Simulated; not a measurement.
## Notes on Al₂HgSe₄

```xyz
7
Lattice="0.0000 5.6774 0.0000 5.6774 0.0000 0.0000 2.8387 2.8387 -5.3412" Properties=species:S:1:pos:R:3 pbc="T T T"
Al    2.8387    5.6774   -2.6706
Hg    0.0000    0.0000    0.0000
Se    4.3999    4.3432   -3.8670
Se    1.5045    4.1161   -1.4742
Se    6.9548    7.0115   -3.8670
Se    4.1729    1.5613   -1.4742
Al    2.8387    2.8387    0.0000
```

Single point with PBE, no spin polarisation. Cutoff 420 eV, PAW datasets, 5×5×5 Γ-centred k mesh, gaussian filling (width 0.2505 eV).

Charges: Bader charges in e: Al +2.15, Hg +0.36, Se -1.16. In the mean Al gives up most and Se takes most.
Electronic structure: The gap is 1.71 eV, direct at the points sampled.
Stress: The pressure is 5.1 GPa (compression positive), so with the atoms held at these fractions the cell would first expand.
Band edges: Within 0.7 eV of the edges, the states project mainly on Se p (89 %) below the gap and on Hg s (36 %) and Se p (30 %) above it.
Formation energy: -0.67 eV an atom against the elements' usual phases (free molecules for gases, crystals otherwise, with no correction for O₂ or N₂), so it is bound against them; other compounds may still compete. Relaxing would lower it.
Forces: The largest is on Se4 (and as large on other atoms): 0.43 eV/Å, components (-0.22, -0.19, -0.31). It makes 121° with the line to a nearest neighbour, Al7 at 2.36 Å.

Origin: a database entry at a rescaled volume. Caveats: no spin-orbit coupling, which can shift this gap by tenths of an eV; wide smearing.

Timing: the run behind this (7 atoms in its input) took 2.2 min of wall time on one thread (processor not recorded). The program was a development build.
